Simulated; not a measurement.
# HfS (P1): convergence with wavefunction cutoff

Aim: find how far wavefunction cutoff must go before the results for HfS settle, at PBE. This setting moves, with any that are tied to it; all else stays.

All numbers are computed with an electronic-structure code; they aren't measurements. Logs are shortened: lines on timing, memory, paths and dates and some standing lists are left out, and cuts for length are marked.

## Step 1: The cell of the first run

The typed cell holds 2 atoms: a = 3.385 Å, b = 3.385 Å, c = 3.429 Å, α = 90.00°, β = 90.00°, γ = 120.00°.

The cell comes from a database or a generator and needn't be the stable form of this composition.

The cell isn't the ideal one: atoms moved at random, drawn with an rms of 0.05 Å.

## Step 2: With wavefunction cutoff 400 eV

Contents of input.yaml:

```yaml
crystal:
  lattice:
    - [3.3851959966, 0.0, 0.0]
    - [-1.6925979983, 2.9316657298, 0.0]
    - [0.0, 0.0, 3.42923596]
  atoms:
    - { symbol: Hf, position: [-0.005359, 0.00236, 0.006] }
    - { symbol: S, position: [0.664835, 0.337169, 0.513923] }
hamiltonian:
  xc: pbe
  pseudopotentials: { kind: nc, accuracy: standard }
kpoints:
  mp_grid: { grid: [7, 7, 6] }
scf:
  occupations: { method: cold, width: 0.1 }
output:
  forces: true
  stress: true
  eigenvalues: true
basis:
  ecutwfc: "400 eV"
```

Potentials or basis: PseudoDojo standard (PBE files).

Started as:

```
$ dft run input.yaml --threads 2 --pin off --max-ram 5632MiB --backend cpu --events-out ev --progress --plain --runs-dir out
```

Log:

```text
Warning: basis.ecutwfc = 400 eV is below the records' recommended 789.130201 eV, and the density's cutoff is lower with it unless basis.ecutrho_ratio is high enough to keep the records' density cutoff: compare with a run at a higher cutoff
Warning: RAYON_NUM_THREADS=2 ignored (pool sized by the plan → 2); use --threads N
Engine: dft, x86_64-unknown-linux-gnu
Pseudopotentials: kind: nc
Pseudopotential: Hf, nc, valence charge 12, recommended cutoff 789.130201 eV (normal), Hf.nc.paw (PseudoDojo's, or run here from an input of PseudoDojo's; its table is named by hamiltonian.pseudopotentials.accuracy)
Pseudopotential: S, nc, valence charge 6, recommended cutoff 770 eV (normal), S.nc.paw (PseudoDojo's, or run here from an input of PseudoDojo's; its table is named by hamiltonian.pseudopotentials.accuracy)
Functional definition: PBE
  parameter kappa = 0.804
  parameter beta = 0.06672455060314922
  exchange = pbe_x(kappa = kappa, mu = beta*pi^2/3)
  correlation = pbe_c(beta = beta)
Crystal: 2 atoms, lattice volume = 34.033 Å³
Basis set: ecut = 400 eV, 635 PW (Γ), exchange–correlation on 48×48×48 points (8 copies of the dense FFT grid, shifted against one another)
Bands: 13, of which v1, the nominal top of the filled ones, is band 9 counted from 1 (8 counted from 0)
Symmetry: 1 space group operations
Space group: P1 (ITA 1), of the structure as read, at distance tolerance 3.2e-5 Å
k-points: 148 of 294 (time reversal used)
Non-local potential: Hf, projectors of the file, l = 0: 2, l = 1: 2, l = 2: 2, l = 3: 2
Non-local potential: S, projectors of the file, l = 0: 2, l = 1: 2, l = 2: 2
Initial density: superposition of atomic densities (chi_scale 0.1, normalization cell, long waves kept (reshape's long-wave potential 0.00 eV rms))
Initial wavefunctions: pseudopotential atomic-orbital guess
Functional: x = pbe(κ = 0.804, μ = 0.2195149727645171), c = pbe(β = 0.06672455060314922)
SCF iter   1: F=—  HF=-1836.487206 eV  |F-HF|=—  |Δ(HF+E_count)|=         —  Δρ=4.04e-2  dr2=6.61e-1  ethr=3.10e-3  ⟨swp⟩=6.0  Hψ=12603  notcnv=0
preconditioner: auto → none  [insulator: Δε(μ)=0.208 eV  Ē_g=9.279 eV  σ=0.100 eV  W_gap=0.57  n_scr=8 (ndim 8)  ℏωp=20.1 eV  f_vac=0.000  D(μ)=0.47/eV (n_scr^D=0)  ε∞_Penn≈5.7]
SCF iter   2: F=—  HF=-1836.342640 eV  |F-HF|=—  |Δ(HF+E_count)|=   1.45e-1  S|Δr|=    0.00e0  Δρ=1.87e-2  dr2=9.69e-2  ethr=3.10e-3  ⟨swp⟩=3.0  Hψ=4409  notcnv=0
SCF iter   3: F=—  HF=-1836.327067 eV  |F-HF|=—  |Δ(HF+E_count)|=   1.56e-2  S|Δr|=    0.00e0  Δρ=9.61e-3  dr2=1.29e-2  ethr=5.38e-4  ⟨swp⟩=2.5  Hψ=3698  notcnv=0
SCF iter   4: F=—  HF=-1836.330060 eV  |F-HF|=—  |Δ(HF+E_count)|=   2.99e-3  S|Δr|=    0.00e0  Δρ=1.84e-3  dr2=4.86e-4  ethr=7.18e-5  ⟨swp⟩=2.2  Hψ=3764  notcnv=0
SCF iter   5: F=—  HF=-1836.330225 eV  |F-HF|=—  |Δ(HF+E_count)|=   1.65e-4  S|Δr|=    0.00e0  Δρ=2.64e-4  dr2=7.69e-6  ethr=2.70e-6  ⟨swp⟩=2.3  Hψ=3040  notcnv=0
SCF iter   6: F=—  HF=-1836.330228 eV  |F-HF|=—  |Δ(HF+E_count)|=   3.52e-6  S|Δr|=    0.00e0  Δρ=6.12e-5  dr2=1.20e-6  ethr=4.27e-8  ⟨swp⟩=2.8  Hψ=3698  notcnv=0
SCF iter   7: F=-1836.330228 eV  HF=-1836.330228 eV  |F-HF|=1.00e-9  |Δ(HF+E_count)|=   1.83e-7  S|Δr|=    0.00e0  Δρ=6.84e-6  dr2=1.18e-8  ethr=5.56e-10  ⟨swp⟩=6.5  Hψ=12254  notcnv=0
SCF 1 converged in 7 iterations: F = -1836.330228 eV  dr2 = 1.18e-8
SCF converged after 7 iterations
Stability not checked: this state was not tested for a lower state beside it, because cold or Methfessel-Paxton smearing, or corrected tetrahedra, fill the levels in a way that the test cannot read (fill_not_monotonic; see scf.lower_state_search)
Free energy (F): -1836.330228 eV
Harris-Foulkes:  -1836.330228 eV  (|F-HF|=1.00e-9)
Internal energy: -1836.329700 eV  (E = F + TS)
E sigma→0 (E₀):  -1836.330052 eV
Entropy (-TS):   -0.000528 eV (-0.264 meV/atom)
Fermi energy:    15.271940 eV
--- Per-component energies (eV) ---
  E_band       = -106.265621
  E_kinetic    = 502.404398
  E_local      = -823.791370  (includes V_loc(G=0)·N_el)
  E_nonlocal   = 117.247972
  E_hartree    = 216.373348
  E_xc         = -476.311528
  E_vxc        = -334.874651  (∫ρ·V_xc dr)
  E_ewald      = -1372.252521
  E_smearing   = -0.000528  (= −TS)
  E_closure    = 0.000000  (closes the sum)
  Σ components = -1836.330228   (vs F -1836.330228, Δ=0.00e0)
--- Forces (eV/Å), atoms counted from 1 ---
  atom   1  Hf     0.09395364     0.04282669     0.21938705
  atom   2  S     -0.09395736    -0.04282915    -0.21936838
  max |Σ_I F_I| component: 1.87e-5 eV/Å
--- Stress (GPa, compression-positive) ---
        2.627429      -0.256338       0.043810
       -0.256338       2.861688       0.019818
        0.043810       0.019818       2.928961
  P = ⅓ Tr σ = 2.8060 GPa (28.060 kbar)
--- Band table (eV; the first three rows and the last of 148) ---
  k-point 0: bands = ["-47.3273", "-16.1590", "-15.9050", "-15.9035", "-1.1443", "11.1305", "11.1426", "11.3176", "12.1024", "16.7946", "17.7224", "17.7753", "18.1029"]
  k-point 1: bands = ["-47.3133", "-16.2276", "-15.8977", "-15.8964", "-0.8168", "9.3607", "11.2595", "11.2623", "13.8121", "16.1526", "16.2081", "17.5458", "19.1228"]
  k-point 2: bands = ["-47.2925", "-16.3680", "-15.8833", "-15.8822", "-0.0454", "7.2928", "11.4643", "11.5100", "15.2592", "15.2725", "15.9565", "18.0164", "18.1150"]
  k-point 147: bands = ["-47.2804", "-16.1949", "-16.1664", "-15.9996", "0.3859", "7.9907", "9.5415", "10.4685", "13.9931", "16.1567", "17.6913", "18.2881", "19.8185"]
```

Run time: 6.8 s. Hardware: 2 threads of Intel Xeon at 2.50GHz (Skylake/Cascade Lake), shared host; peak memory 0.32 GiB.

What came out:

```yaml
Free_energy: -1836.3302 eV
Pressure: 2.8 GPa
Largest_force: 0.242 eV/Å
Band_gap_on_the_k_mesh: none (metal or under the smearing width)
```

## Step 3: With wavefunction cutoff 500 eV

Changes to input.yaml since step 2:

```diff
@@ -20,2 +20,2 @@
 basis:
-  ecutwfc: "400 eV"
+  ecutwfc: "500 eV"
```

Potentials or basis: PseudoDojo standard (PBE files).

Started as:

```
$ dft run input.yaml --threads 2 --pin off --max-ram 5632MiB --backend cpu --events-out ev --progress --plain --runs-dir out
```

Wall time 9.7 s (2 threads of Intel Xeon at 2.50GHz (Skylake/Cascade Lake), shared host); peak memory 0.34 GiB.

What came out:

```
Free energy            : -1837.2028 eV
Pressure               : 2.4 GPa
Largest force          : 0.234 eV/Å
Band gap on the k mesh : none (metal or under the smearing width)
```

## Step 4: With wavefunction cutoff 600 eV

Changes to input.yaml since step 3:

```diff
@@ -20,2 +20,2 @@
 basis:
-  ecutwfc: "500 eV"
+  ecutwfc: "600 eV"
```

Started as:

```
$ dft run input.yaml --threads 2 --pin off --max-ram 5632MiB --backend cpu --events-out ev --progress --plain --runs-dir out
```

It took 12 s on 2 threads of Intel Xeon at 2.50GHz (Skylake/Cascade Lake), shared host; peak memory 0.37 GiB.

What came out:

```yaml
Free_energy: -1837.4429 eV
Pressure: 2.4 GPa
Largest_force: 0.234 eV/Å
Band_gap_on_the_k_mesh: none (metal or under the smearing width)
```

## Step 5: With wavefunction cutoff 700 eV

Changes to input.yaml since step 4:

```diff
@@ -20,2 +20,2 @@
 basis:
-  ecutwfc: "600 eV"
+  ecutwfc: "700 eV"
```

Started as:

```
$ dft run input.yaml --threads 2 --pin off --max-ram 5632MiB --backend cpu --events-out ev --progress --plain --runs-dir out
```

Run time: 15 s. Hardware: 2 threads of Intel Xeon at 2.50GHz (Skylake/Cascade Lake), shared host; peak memory 0.39 GiB.

What came out:

```
Free energy            : -1837.4854 eV
Pressure               : 2.4 GPa
Largest force          : 0.234 eV/Å
Band gap on the k mesh : none (metal or under the smearing width)
```

## Step 6: With wavefunction cutoff 850 eV

Changes to input.yaml since step 5:

```diff
@@ -20,2 +20,2 @@
 basis:
-  ecutwfc: "700 eV"
+  ecutwfc: "850 eV"
```

Potentials or basis: PseudoDojo standard (PBE files).

Started as:

```
$ dft run input.yaml --threads 2 --pin off --max-ram 5632MiB --backend cpu --events-out ev --progress --plain --runs-dir out
```

Run time: 20 s. Hardware: 2 threads of Intel Xeon at 2.50GHz (Skylake/Cascade Lake), shared host; peak memory 0.44 GiB.

Results (log left out):

- Free energy: -1837.4892 eV
- Pressure: 2.4 GPa
- Largest force: 0.234 eV/Å
- Band gap on the k mesh: none (metal or under the smearing width)

## Step 7: With wavefunction cutoff 1000 eV

Changes to input.yaml since step 6:

```diff
@@ -20,2 +20,2 @@
 basis:
-  ecutwfc: "850 eV"
+  ecutwfc: "1000 eV"
```

Started as:

```
$ dft run input.yaml --threads 2 --pin off --max-ram 5632MiB --backend cpu --events-out ev --progress --plain --runs-dir out
```

Run time: 24 s. Hardware: 2 threads of Intel Xeon at 2.50GHz (Skylake/Cascade Lake), shared host; peak memory 0.47 GiB.

Results (log left out):

- Free energy: -1837.4897 eV
- Pressure: 2.4 GPa
- Largest force: 0.234 eV/Å
- Band gap on the k mesh: none (metal or under the smearing width)

## Step 8: With wavefunction cutoff 1200 eV

Changes to input.yaml since step 7:

```diff
@@ -20,2 +20,2 @@
 basis:
-  ecutwfc: "1000 eV"
+  ecutwfc: "1200 eV"
```

Started as:

```
$ dft run input.yaml --threads 2 --pin off --max-ram 5632MiB --backend cpu --events-out ev --progress --plain --runs-dir out
```

Wall time 29 s (2 threads of Intel Xeon at 2.50GHz (Skylake/Cascade Lake), shared host); peak memory 0.48 GiB.

It converged, with:

| Item | Value |
| --- | --- |
| Free energy | -1837.4900 eV |
| Pressure | 2.4 GPa |
| Largest force | 0.234 eV/Å |
| Band gap on the k mesh | none (metal or under the smearing width) |

## Step 9: With wavefunction cutoff 1400 eV

Changes to input.yaml since step 8:

```diff
@@ -20,2 +20,2 @@
 basis:
-  ecutwfc: "1200 eV"
+  ecutwfc: "1400 eV"
```

Potentials or basis: PseudoDojo standard (PBE files).

Started as:

```
$ dft run input.yaml --threads 2 --pin off --max-ram 5632MiB --backend cpu --events-out ev --progress --plain --runs-dir out
```

Wall time 35 s (2 threads of Intel Xeon at 2.50GHz (Skylake/Cascade Lake), shared host); peak memory 0.55 GiB.

The run converged. Its results:

```yaml
Free_energy: -1837.4903 eV
Pressure: 2.4 GPa
Largest_force: 0.234 eV/Å
Band_gap_on_the_k_mesh: none (metal or under the smearing width)
```

## Step 10: With wavefunction cutoff 1700 eV

Changes to input.yaml since step 9:

```diff
@@ -20,2 +20,2 @@
 basis:
-  ecutwfc: "1400 eV"
+  ecutwfc: "1700 eV"
```

Started as:

```
$ dft run input.yaml --threads 2 --pin off --max-ram 5632MiB --backend cpu --events-out ev --progress --plain --runs-dir out
```

It took 46 s on 2 threads of Intel Xeon at 2.50GHz (Skylake/Cascade Lake), shared host; peak memory 0.65 GiB.

The run converged. Its results:

- Free energy: -1837.4905 eV
- Pressure: 2.4 GPa
- Largest force: 0.234 eV/Å
- Band gap on the k mesh: none (metal or under the smearing width)

## Step 11: The series at a glance

| wavefunction cutoff | energy less the tightest run, at zero smearing (meV/atom) | pressure (GPa) | largest force (eV/Å) | SCF cycles | CPU time (s) | peak memory (GiB) |
| --- | --- | --- | --- | --- | --- | --- |
| 400 eV | 580.15 | 2.81 | 0.242 | 7 | 12 | 0.32 |
| 500 eV | 143.85 | 2.39 | 0.234 | 7 | 17 | 0.34 |
| 600 eV | 23.83 | 2.40 | 0.234 | 7 | 22 | 0.37 |
| 700 eV | 2.56 | 2.40 | 0.234 | 7 | 28 | 0.39 |
| 850 eV | 0.68 | 2.40 | 0.234 | 7 | 36 | 0.44 |
| 1000 eV | 0.43 | 2.40 | 0.234 | 7 | 44 | 0.47 |
| 1200 eV | 0.25 | 2.40 | 0.234 | 7 | 56 | 0.48 |
| 1400 eV | 0.13 | 2.40 | 0.234 | 7 | 63 | 0.55 |
| 1700 eV | 0.00 | 2.40 | 0.234 | 7 | 85 | 0.65 |

Against the tightest run, the energy stays within 1 meV/atom from 850 eV on; the pressure stays within 0.1 GPa from 500 eV on; the largest force stays within 0.005 eV/Å from 500 eV on. The tightest run that finished is the yardstick and may itself not be fully converged.
